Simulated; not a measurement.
Write a Python script for the program, Python API that makes an SCF with some post-processing of ZrS, space group Fm-3m. Use: PBE, norm-conserving potentials, the default cutoff (898 eV here), 9×9×9 k-points, Fermi-Dirac smearing of 0.3 eV, D3BJ dispersion.

```
CELL_PARAMETERS angstrom
0.00000 2.62500 2.62500
2.62500 0.00000 2.62500
2.62500 2.62500 0.00000
ATOMIC_POSITIONS crystal
Zr 0.00000 0.00000 0.00000
S 0.50000 0.50000 0.50000
```

Script `survey_zrs.py`:
```python
"""Electronic structure of ZrS, looked at from several sides."""

from dataclasses import dataclass

import dft
import numpy as np
from pymatgen.core import Structure
from pymatgen.core import Lattice, Structure
from pymatgen.io.ase import AseAtomsAdaptor
from scipy.ndimage import map_coordinates


@dataclass
class Options:
    dispersion: str = "d3bj"
    smearing_width: float = 0.3


opts = Options()

pmg_structure = Structure(
    Lattice([(0.0, 2.625, 2.625), (2.625, 0.0, 2.625), (2.625, 2.625, 0.0)]),
    ["Zr", "S"],
    [
        (0.0, 0.0, 0.0),
        (0.5, 0.5, 0.5),
    ],
)
structure = dft.Crystal.from_ase(AseAtomsAdaptor.get_atoms(pmg_structure))

base = (
    structure.calculation()
    .functional(dft.Functional.PBE, dispersion=opts.dispersion)
    .pseudopotentials("nc")
    .kpoints(9)
    .occupations(dft.OccupationsMethod.FERMI_DIRAC, width=opts.smearing_width)
    .density()
    .band_table()
)
session = base.session()
planned = session.plan(threads=1)
result = planned.execute()
data = result.report

for key in ("converged", "n_iterations", "n_electrons", "n_kpoints", "n_pw", "n_symmetry_ops", "free_energy_ev", "fermi_energy_ev"):
    print(f"{key:18s} {data[key]}")

print(base.to_python())

final = Structure(result.lattice.cell_ang, [s.symbol for s in result.lattice.sites], [s.position_frac for s in result.lattice.sites])
# smooth valence density along the shortest bond of atom 0
rho = result.density()
total = sum(channel.density_e_per_ang3 for channel in rho.channels[:2])
grid_cell = np.asarray(rho.fft_grid_basis) @ result.lattice.cell_ang
partner = min(final.get_neighbors(final[0], 5.0), key=lambda n: n.nn_distance)
line = np.linspace(final[0].coords, partner.coords, 13)
points = (line @ np.linalg.inv(grid_cell)) * rho.dims
values = map_coordinates(total, points.T, order=3, mode="grid-wrap")
print(f"from {final[0].specie} to {partner.specie}, {partner.nn_distance:.3f} A")
for t, value in zip(np.linspace(0, partner.nn_distance, 13), values):
    print(f"{t:7.3f} A  {value:9.4f} e/A^3")

table = np.array(data["eigenvalues_ev"]) - data["fermi_energy_ev"]
filling = np.array(data["occupations"])
weights = np.tile(data["kweights"], len(table) // len(data["kweights"]))
print("band   lowest  highest (eV from E_F)  electrons")
for band in range(table.shape[1]):
    if table[:, band].max() > -10:
        print(f"{band + 1:4d} {table[:, band].min():8.3f} {table[:, band].max():8.3f} {weights @ filling[:, band]:18.4f}")
print("electrons counted from the table:", round(float(weights @ filling.sum(axis=1)), 5))

for term in (dft.EnergyTerm.SMEARING, dft.EnergyTerm.DISPERSION):
    print(f"F without {term.name.lower()}: {dft.free_energy_without(data, term):.5f} eV")
```

```console
$ python survey_zrs.py
DeckWarning: basis.ecutwfc = 897.975746 eV, auto-derived from the records' recommended cutoffs: set by Zr (normal level)
converged          True
n_iterations       7
n_electrons        18.0
n_kpoints          35
n_pw               2229
n_symmetry_ops     48
free_energy_ev     -1680.5447624705773
fermi_energy_ev    14.64513647771767
(
    az.Lattice.of(((0.0, 2.625, 2.625), (2.625, 0.0, 2.625), (2.625, 2.625, 0.0)))
    .atom("Zr", (0.0, 0.0, 0.0))
    .atom("S", (0.5, 0.5, 0.5))
    .calculation()
    .kpoints(9, 9, 9)
    .functional("pbe", dispersion="d3bj")
    .pseudopotentials(kind="nc")
    .occupations(method="fermi_dirac", width=0.3)
    .density()
    .band_table(publish=True)
)

from Zr to S, 2.625 A
  0.000 A     0.0386 e/A^3
  0.219 A     1.3375 e/A^3
  0.438 A     4.0105 e/A^3
  0.656 A     2.8540 e/A^3
  0.875 A     1.0231 e/A^3
  1.094 A     0.4142 e/A^3
  1.312 A     0.3377 e/A^3
  1.531 A     0.4796 e/A^3
  1.750 A     0.7950 e/A^3
  1.969 A     1.1437 e/A^3
  2.188 A     0.9494 e/A^3
  2.406 A     0.2662 e/A^3
  2.625 A     0.0072 e/A^3
band   lowest  highest (eV from E_F)  electrons
   6   -7.854   -3.501             2.0000
   7   -6.014   -3.501             2.0000
   8   -5.874   -3.501             2.0000
   9   -3.309    1.210             1.5189
  10   -1.276    1.947             0.2894
  11   -1.276    2.421             0.1321
  12   -0.603    3.561             0.0456
  13   -0.603    5.143             0.0140
  14    1.907    6.883             0.0000
  15    6.212    8.899             0.0000
  16    6.333   12.154             0.0000
  17    8.370   12.154             0.0000
  18    9.381   12.384             0.0000
  19   10.722   16.449             0.0000
electrons counted from the table: 18.0
F without smearing: -1680.13882 eV
F without dispersion: -1679.54813 eV
```
(Warnings from the package without file and line.)

What to keep in mind:
- The settings weren't tested for convergence.
- Spin is left out of this run.
- Dispersion corrections can be off by several per cent in the lattices of metals, and by several GPa in the pressure at a fixed cell.
- The mesh is modest for a metal, so energies can be off by several to tens of meV an atom and pressures by half a GPa or more; differences at equal mesh fare better.
- An absolute Fermi energy rests on an arbitrary zero of the periodic potential and has no direct meaning.
- A Fermi-Dirac width this large means warm electrons, whose thermal share enters the free energy.
- Of the deposited cell: the entry's cell lengths or inner coordinates differ somewhat from later room-temperature determinations.
- Densities and potentials on the grid are those of the valence electrons, and inside the cores they hang on the potentials used.
- The structure is a deposited one; some such entries were measured under pressure or heat, so a shift against it needn't be the functional's error alone.
- Gaps and levels are Kohn-Sham values on a finite set of k-points, without spin-orbit coupling.
- Hardware and time: 2.1 s on 1 thread of Intel(R) Xeon(R) 6975P-C (Granite Rapids) (shared host), peak memory 0.46 GiB.

(Lines on the test bed's own set-up are left out of the output.)
